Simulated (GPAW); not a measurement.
Crystal: SrFeO3.

```
CELL_PARAMETERS angstrom
3.82881 0.00000 0.00000
0.00000 3.82881 0.00000
0.00000 0.00000 3.82881
ATOMIC_POSITIONS crystal
Sr 0.00000 0.00000 0.00000
Fe 0.50000 0.50000 0.50000
O 0.50000 0.50000 0.00000
O 0.50000 0.00000 0.50000
O 0.00000 0.50000 0.50000
```

The cell is a database's computed one.

Base run:

* Program: GPAW 26.7.0
* Functional: PBEsol
* Potentials or basis: PAW data sets generated in the run's folder for this functional
* Cutoff: 800 eV
* Basis: pw
* k mesh: 6 × 6 × 6
* Occupations: fermi-dirac, width 0.05 eV
* Spin: collinear spin, ferromagnetic start
* Starting moments: [0.0, 3.0, 0.0, 0.0, 0.0] μB
* Hubbard terms: Fe d U = 1 eV

Its results: pressure -0.6 GPa; net moment 3.83 μB per cell; site moments Sr +0.01; Fe +3.19; O +0.12 μB.

Problem. The run is repeated on the same cell with these changes: hubbard terms from Fe d U = 1 eV to Fe d U = 8 eV. What comes out?

Solution. Pressure 10.1 GPa; net moment 4.25 μB per cell; site moments Sr +0.00; Fe +4.19; O +0.00 μB.

Caveats: a cell with one magnetic atom can't hold antiferromagnetic order, which such compounds often take.

Run times: of two timed runs behind this (PBEsol+U band structure; inputs of 5 atoms), the shorter took 91 s of wall time and the longer 93 s, on one thread of AMD EPYC 9R45 (Zen 5). The hosts were shared, so the times are rough.
